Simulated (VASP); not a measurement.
CaO2:

```
Ca O
1.0
    -1.64012    1.64012    3.35757
     1.64012   -1.64012    3.35757
     1.64012    1.64012   -3.35757
Ca O
1 2
Direct
  0.50000 0.50000 0.00000
  0.11205 0.11205 0.00000
  0.88795 0.88795 0.00000
```

The cell comes from a database or a generator and needn't be the stable form of this composition.

| Item | Value |
| --- | --- |
| Program | VASP 6.6.1 |
| Task | single point |
| Functional | PBE |
| Potentials or basis | VASP PAW PBE potentials, release 64 (Ca_sv, O) |
| Cutoff | 520 eV |
| k mesh | 11 × 11 × 11 |
| Occupations | fermi-dirac, width 0.05 eV |
| Spin | no spin polarisation |

On this cell: pressure 3.4 GPa; largest force 0.116 eV/Å; band gap on the k mesh 2.90 eV, indirect (least direct gap 3.07 eV).

The same run follows on a disturbed copy (atoms moved at random, drawn with an rms of 0.05 Å):

```
Ca O
1.0
    -1.64012    1.64012    3.35757
     1.64012   -1.64012    3.35757
     1.64012    1.64012   -3.35757
Ca O
1 2
Direct
  0.51393 0.49500 0.00514
  0.11289 0.10862 0.99452
  0.89507 0.88616 0.01294
```

**Question.** What changes?

**Answer.** The energy moves by +4.1 meV/atom; pressure 2.0 GPa; largest force 0.710 eV/Å; band gap on the k mesh 2.59 eV, indirect (least direct gap 2.73 eV).

Forces on the atoms (eV/Å):
```
Ca   0.067 -0.097 -0.029
O   -0.037  0.053 -0.678
O   -0.030  0.044  0.707
```

Stress tensor (GPa, compression positive):
```
 3.07 -0.01  0.12
-0.01  3.06  0.24
 0.12  0.24 -0.10
```

Caveats: an odd mesh through Γ misses points on the zone boundary, where band edges often lie.

Time and hardware: of two timed runs behind this (PBE single point; inputs of 3 atoms), the shorter needed 94 s of wall time and the longer 6.5 min, on one MPI rank of Intel Xeon Platinum 8488C (Sapphire Rapids). Launch command: `mpirun -np 1 vasp_std > vasp.out`. The hosts were shared, so the times are rough.
